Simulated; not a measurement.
# Structure relaxation of K₃SbS₄

Theory: DFT PBE, scalar-relativistic, plane waves, PAW. Cutoff 420 eV, Γ-centred k mesh, Gaussian smearing, no spin polarisation in the final step.

The start is a database structure of K₃SbS₄, space group I-43m (No. 217).

```
CELL_PARAMETERS angstrom
-3.87797 3.87797 3.87797
3.87797 -3.87797 3.87797
3.87797 3.87797 -3.87797
ATOMIC_POSITIONS crystal
K 0.50000 0.00000 0.50000
K 0.00000 0.50000 0.50000
K 0.50000 0.50000 0.00000
Sb 0.00000 0.00000 0.00000
S 0.64876 0.64876 0.64876
S 0.00000 0.35124 0.00000
S 0.35124 0.00000 0.00000
S 0.00000 0.00000 0.35124
```

Steps on the 6×6×6 mesh (8 atoms). 4 of 4 steps are shown, and the free energy counts from the last. Trial steps that were taken back and renewals of the plane-wave basis can be among the rows.

| step | ΔF (meV/atom) | V (Å³/atom) | P (GPa) | largest force component (eV/Å) |
| --- | --- | --- | --- | --- |
| 1 | 3.5 | 29.16 | 1.14 | 0.128 |
| 2 | 0.6 | 29.85 | 0.18 | 0.032 |
| 3 | 0.1 | 30.34 | 0.02 | 0.005 |
| 4 | 0.0 | 30.34 | 0.02 | 0.005 |

A final relaxation ran on a 6×6×6 mesh. The relaxed crystal, I-43m (No. 217):

```
K Sb S
1.0
    -3.92951    3.92951    3.92951
     3.92951   -3.92951    3.92951
     3.92951    3.92951   -3.92951
K Sb S
3 1 4
Direct
  0.50000 0.00000 0.50000
  0.00000 0.50000 0.50000
  0.50000 0.50000 0.00000
  0.00000 0.00000 0.00000
  0.65060 0.65060 0.65060
  0.00000 0.34940 0.00000
  0.34940 0.00000 0.00000
  0.00000 0.00000 0.34940
```

```json
{"Volume per atom": "30.34 Å³", "Density": "2.51 g/cm³", "Energy over the elements": "-0.894 eV/atom", "Gap on the 6×6×6 mesh": "2.11 eV"}
```

Energies over the elements count from the elements' standard structures at the same level, with no empirical corrections.

The final run used a 6×6×6 mesh on its 8-atom cell and 0.02 eV smearing. Spin–orbit coupling is left out.

A structure relaxed within its symmetry needn't be a true minimum.

Cost: 2 runs of about 1.1 core-minutes in all, on Arm Neoverse V1 (shared hosts).